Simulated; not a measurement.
Input and command of a calculation (plane waves; scalar-relativistic PAW potentials unless the input names others):

```yaml
crystal:
  lattice:
    - [1.8651517341, -4.9405437878, 0.0]
    - [1.8651517341, 4.9405437878, 0.0]
    - [0.0, 0.0, 3.7417016844]
  atoms:
    - { symbol: Zr, position: [0.3547543307, 0.6452456693, 0.75] }
    - { symbol: Zr, position: [0.6452456693, 0.3547543307, 0.25] }
    - { symbol: Si, position: [0.0785813075, 0.9214186925, 0.75] }
    - { symbol: Si, position: [0.9214186925, 0.0785813075, 0.25] }
basis:
  ecutwfc: 30
kpoints:
  mp_grid: { grid: [16, 16, 14] }
hamiltonian:
  xc: pbesol
scf:
  occupations: { method: gaussian, width: 0.15 }
  max_iter: 50
output:
  forces: true
  eigenvalues: true
  stress: true
```

```bash
dft run input.yaml --threads 1 --pin off --max-ram 2560MiB --backend cpu --events-out ev --progress --plain --runs-dir out
```

Abridged log:
```
Basis set: ecut = 30 eV, 27 PW (Γ), exchange–correlation on 20×20×16 points (8 copies of the dense FFT grid, shifted against one another)
Bands: 20, of which v1, the nominal top of the filled ones, is band 16 counted from 1 (15 counted from 0)
Symmetry: 8 space group operations
k-points: 584 of 3584
SCF iter   1: F=—  HF=-9179.971144 eV  |F-HF|=—  |Δ(HF+E_count)|=         —  Δρ=5.82e-1  dr2=3.16e2  ethr=1.77e-3  ⟨swp⟩=1.0  Hψ=15066  notcnv=0
SCF iter   2: F=—  HF=-9063.838169 eV  |F-HF|=—  |Δ(HF+E_count)|=    1.16e2  Δρ=4.16e-1  dr2=1.71e2  ethr=1.77e-3  ⟨swp⟩=1.0  Hψ=15414  notcnv=0
SCF iter   3: F=—  HF=-8932.183959 eV  |F-HF|=—  |Δ(HF+E_count)|=    1.32e2  Δρ=9.12e-2  dr2=1.06e1  ethr=1.77e-3  ⟨swp⟩=2.2  Hψ=29757  notcnv=0
SCF iter   4: F=—  HF=-8924.336840 eV  |F-HF|=—  |Δ(HF+E_count)|=    7.85e0  Δρ=1.24e-2  dr2=8.81e-2  ethr=1.77e-3  ⟨swp⟩=1.2  Hψ=16199  notcnv=0
SCF iter   5: F=—  HF=-8924.295518 eV  |F-HF|=—  |Δ(HF+E_count)|=   4.13e-2  Δρ=2.23e-3  dr2=3.76e-3  ethr=2.75e-4  ⟨swp⟩=1.1  Hψ=12261  notcnv=0
SCF iter   6: F=—  HF=-8924.293701 eV  |F-HF|=—  |Δ(HF+E_count)|=   1.82e-3  Δρ=3.20e-4  dr2=1.07e-4  ethr=1.18e-5  ⟨swp⟩=1.8  Hψ=13365  notcnv=0
SCF iter   7: F=—  HF=-8924.293648 eV  |F-HF|=—  |Δ(HF+E_count)|=   5.31e-5  Δρ=4.23e-5  dr2=1.44e-6  ethr=3.35e-7  ⟨swp⟩=2.0  Hψ=14297  notcnv=0
SCF iter   8: F=—  HF=-8924.145081 eV  |F-HF|=—  |Δ(HF+E_count)|=   1.49e-1  Δρ=1.41e-4  dr2=1.16e-5  ethr=3.13e-10  ⟨swp⟩=4.6  Hψ=43365  notcnv=0
SCF iter   9: F=—  HF=-8924.145081 eV  |F-HF|=—  |Δ(HF+E_count)|=   2.58e-7  Δρ=1.37e-4  dr2=1.09e-5  ethr=4.51e-9  ⟨swp⟩=1.0  Hψ=11655  notcnv=0
SCF iter  10: F=—  HF=-8924.145076 eV  |F-HF|=—  |Δ(HF+E_count)|=   4.09e-6  Δρ=2.32e-5  dr2=2.95e-7  ethr=4.51e-9  ⟨swp⟩=2.0  Hψ=18399  notcnv=0  trunc=2
SCF iter  11: F=-8924.145076 eV  HF=-8924.145076 eV  |F-HF|=8.91e-9  |Δ(HF+E_count)|=   9.40e-8  Δρ=6.05e-6  dr2=1.97e-8  ethr=3.13e-10  ⟨swp⟩=2.9  Hψ=25494  notcnv=0
SCF 1 converged in 11 iterations: F = -8924.145076 eV  dr2 = 1.97e-8
SCF converged after 11 iterations
Free energy (F): -8924.145076 eV
Harris-Foulkes:  -8924.145076 eV  (|F-HF|=8.91e-9)
Internal energy: -8924.124702 eV  (E = F + TS)
E sigma→0 (E₀):  -8924.134889 eV
Entropy (-TS):   -0.020374 eV (-5.094 meV/atom)
Fermi energy:    21.647307 eV
--- Forces (eV/Å), atoms counted from 1 ---
  atom   1  Zr     0.00000000     2.86060068     0.00000000
  atom   2  Zr     0.00000000    -2.86060068     0.00000000
  atom   3  Si     0.00000000     1.84925293     0.00000000
  atom   4  Si     0.00000000    -1.84925293     0.00000000
--- Stress (GPa, compression-positive) ---
     -945.405522       0.000000       0.000000
        0.000000    -968.145511       0.000000
        0.000000       0.000000    -959.460271
  P = ⅓ Tr σ = -957.6704 GPa (-9576.704 kbar)
```

**Question.** What is wrong with this input?

**Answer.** The fault is a cutoff far too low (basis.ecutwfc: 420 → 30, the first being the value of the sound run). Setting it back cures it. The log, from which this was withheld above, says: «Warning: basis.ecutwfc = 30 eV is below the records' recommended 420 eV, and the density's cutoff is lower with it unless basis.ecutrho_ratio is high enough to keep the records' density cutoff: compare with a run at a higher cutoff» The run converged all the same, with an energy at zero smearing 145.1 eV/atom above the reference's, pressure -957.67 GPa, largest force 2.861 eV/Å, no gap on the mesh, so convergence alone doesn't show that an input is right. A reference run from the same start on usual settings converged with pressure 0.01 GPa, largest force 0.003 eV/Å, no gap on the mesh.

It took 6 s on 1 thread of Arm Neoverse V1 (shared host), peak memory 0.35 GiB.